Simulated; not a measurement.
## VClO

Level of theory: DFT, PBE+U (U_eff = 3.2 eV on V 3d), scalar-relativistic, collinear spin; plane waves to 420 eV with PAW datasets, 6×4×2 k-mesh, Gaussian smearing of 0.05 eV. The datasets are the program's generated set soft_2.

```yaml
crystal:
  lattice:
    - [3.37213, 0.00000, 0.00000]
    - [0.00000, 3.80934, 0.00000]
    - [0.00000, 0.00000, 9.18321]
  atoms:
    - { symbol: V, position: [0.00000, 0.50000, 0.10179] }
    - { symbol: V, position: [0.50000, 0.00000, 0.89821] }
    - { symbol: Cl, position: [0.50000, 0.50000, 0.28879] }
    - { symbol: Cl, position: [0.00000, 0.00000, 0.71121] }
    - { symbol: O, position: [0.50000, 0.50000, 0.96283] }
    - { symbol: O, position: [0.00000, 0.00000, 0.03717] }
```

The chain of runs began from a cell as deposited in COD, expanded in volume. The relaxation kept the space group but changed the cell's proportions, one axis by 9 % at equal volume, so the results may not describe the measured structure. The database's entry of this formula in the relaxed cell's space group, Pmmn, has axes of 3.300 × 3.780 × 7.910 Å and 16.45 Å³/atom (1975), the relaxed one 3.372 × 3.809 × 9.183 Å and 19.66.

Starting moments: V 1.7 μB on each such atom, all parallel.

The open shells were started in several ways at this geometry:
- carried from the relaxation
- from atoms, symmetry kept, no search for lower states
- from atoms, default search
- from atoms, wider search

Question: Do they end in different states?

Answer: No. All 4 end within 0.5 meV/atom, with a gap of 1.75 eV, spin moments V 1.56 μB and occupations V1 up: 0.13 0.25 0.26 0.99 0.99; V1 down: 0.06 0.07 0.10 0.20 0.21; V2 up: 0.13 0.25 0.26 0.99 0.99; V2 down: 0.06 0.07 0.10 0.20 0.21.

Open d and f shells can converge to several self-consistent states; this is the one that the run reached. Site moments are of spin, integrated over atomic spheres. The structure is built of weakly bound layers, and this functional has no dispersion term, so their spacing and all that hangs on it (volume, the soft elastic constants, low modes, dielectric constants) are poorly given.

Time and hardware: 5 of the runs behind this (inputs of 6 atoms) needed 7 to 59 s of wall time each (median 53 s), on 4 threads of Arm Neoverse N1. Launch command: `dft run input.yaml --threads 4 --pin off --max-ram 7168MiB --backend cpu --events-out ev --progress --plain --runs-dir out`. The hosts were shared with other jobs. The program was a development build.
